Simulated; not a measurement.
Here is a calculation.

Contents of input.yaml:

```yaml
crystal:
  lattice:
    - [0.0, 3.039, 3.039]
    - [3.039, 0.0, 3.039]
    - [3.039, 3.039, 0.0]
  atoms:
    - { symbol: Hg, position: [0.0, 0.0, 0.0] }
    - { symbol: Se, position: [0.75, 0.75, 0.75] }
hamiltonian:
  xc: blyp
  pseudopotentials: { kind: paw }
kpoints:
  mp_grid: { grid: [8, 8, 8] }
scf:
  occupations: { method: fermi_dirac, width: 0.05 }
output:
  forces: true
  stress: true
relax:
  f_tol: 0.01
  max_steps: 40
  cell: { stress_tol: 0.05 }
```

Potentials or basis: built-in PAW.

Command:

```sh
$ dft run input.yaml --threads 2 --pin off --max-ram 5120MiB --backend cpu --events-out ev --progress --plain --runs-dir out
```

**Question.** What does it give for the space group after relaxing (to 0.05 Å)?

**Answer.** F-43m (No. 216).

**Question.** Predict the relaxed cell.

**Answer.** a = 4.538 Å, b = 4.538 Å, c = 4.538 Å, α = 60.00°, β = 60.00°, γ = 60.00°.

**Question.** Predict the relaxed volume.

**Answer.** 33.04 Å³/atom.

Final structure:
```
Hg Se
1.0
     0.00000    3.20881    3.20881
     3.20881    0.00000    3.20881
     3.20881    3.20881    0.00000
Hg Se
1 1
Direct
  0.00000 0.00000 0.00000
  0.75000 0.75000 0.75000
```

Caveat: the volume moved by over 15 %; the volume moved by +18 % from the deposited cell, more than functionals usually miss; the PAW data sets come from PBE, with cores solved anew for the run's functional, which leaves a small shift of forces and pressure. The run has no spin-orbit coupling, so splittings on Hg are missing.

Timing: the BLYP cell relaxation behind this (2 atoms in its input) took 38 s of wall time on 2 threads of Intel Xeon at 2.5 GHz (Skylake/Cascade Lake), with a peak memory of 0.4 GiB. The host was shared with other jobs. The program was a development build.
